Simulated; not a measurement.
This run on Cu2S needs a look.

File input.yaml:

```yaml
crystal:
  lattice:
    - [0.0, 2.776478, 2.776478]
    - [2.776478, 0.0, 2.776478]
    - [2.776478, 2.776478, 0.0]
  atoms:
    - { symbol: Cu, position: [0.25, 0.25, 0.25] }
    - { symbol: Cu, position: [0.75, 0.75, 0.75] }
    - { symbol: S, position: [0.0, 0.0, 0.0] }
hamiltonian:
  xc: hf
  pseudopotentials: { kind: paw, source: dft }
kpoints:
  mp_grid: { grid: [4, 4, 4] }
scf:
  occupations: { method: methfessel_paxton, width: 1.0 }
  max_iter: 60
output:
  forces: true
  stress: true
  eigenvalues: true
```

Potentials or basis: built-in PAW earlier set.

The run is started by

```bash
$ dft run input.yaml --threads 2 --pin off --max-ram 5120MiB --backend cpu --events-out ev --progress --plain --runs-dir out
```

Output:

```text
Warning: output.stress: scf.convergence.dr2_threshold = 1e-7 eV (the SCF's general default) is looser than the 3e-10 eV advised for a printed stress (1e-10 eV for each atom of the cell: 3). What an SCF threshold leaves in a stress goes as its square root, and in the free energy as the threshold itself, and one threshold admits the most on a small cell: of the crystals measured, under no hybrid functional and no lock of the moments, on runs that ended without the residual-converged pass, on stresses that held no estimate of that error, the worst erred by over 100 MPa in a component at 1e-7 eV an atom and by under 5 at 1e-10. Set scf.convergence.dr2_threshold to 3e-10 eV or tighter. The threshold is an SCF's pass mark: one that does not reach it within its budget of iterations ends unconverged, or closes short of it on a stop that the run arms, and scf.convergence.dr2_threshold's page says what that costs each kind of run
Warning: output.stress: scf.exx.energy_threshold = 1e-6 eV is looser than the 3e-8 eV advised for a stress under a hybrid functional (1e-8 eV for each atom of the cell: 3). Every SCF of the exchange loop can meet its threshold on dr2 while the loop round them stops early: no threshold on dr2 bounds what that leaves in the stress. Set scf.exx.energy_threshold to 3e-8 eV or tighter. The threshold is the loop's pass mark: a loop that does not reach it within its budget of cycles ends unconverged, and scf.exx.energy_threshold's page has the law
Warning: RAYON_NUM_THREADS=2 ignored (pool sized by the plan → 2); use --threads N
band count auto-derived: 29 (N_el = 44.0; filled up to band 22; 27 by the electrons, moments and atoms)
[... 116 lines left out ...]
  k-point 2: bands = ["-124.1339", "-124.1339", "-75.3615", "-75.3615", "-75.3611", "-75.3611", "-75.3603", "-75.3603", "-8.9684", "1.2168", "1.4929", "1.4929", "2.8034", "2.8034", "3.0345", "3.0345", "3.0606", "3.0606", "3.0648", "3.5233", "8.3513", "8.3513", "19.2657", "22.8540", "22.8540", "24.4946"]
  k-point 7: bands = ["-124.1339", "-124.1339", "-75.3792", "-75.3783", "-75.3608", "-75.3608", "-75.3430", "-75.3419", "-8.6262", "1.3681", "1.3681", "1.9723", "2.5790", "2.5790", "3.1068", "3.1068", "3.2661", "3.3609", "3.5043", "4.5283", "5.4737", "5.4737", "21.4891", "23.6953", "23.8228", "23.8228"]
End of that report.
Error: SIGTERM received: cancelled by the caller after 5 completed hybrid outer cycles
```

**Question.** How did it end, and where is the flaw?

**Answer.** The run was cut off at its time limit. The input holds a flaw that was put in on purpose: a smearing of electronvolts (scf.occupations = method methfessel_paxton, width 1.0).

Timing: the run behind this (3 atoms in its input) was stopped at its time limit after 43 s of wall time on 2 threads of AMD EPYC 7R43 (Zen 3). The host was shared, and the program was a development build.
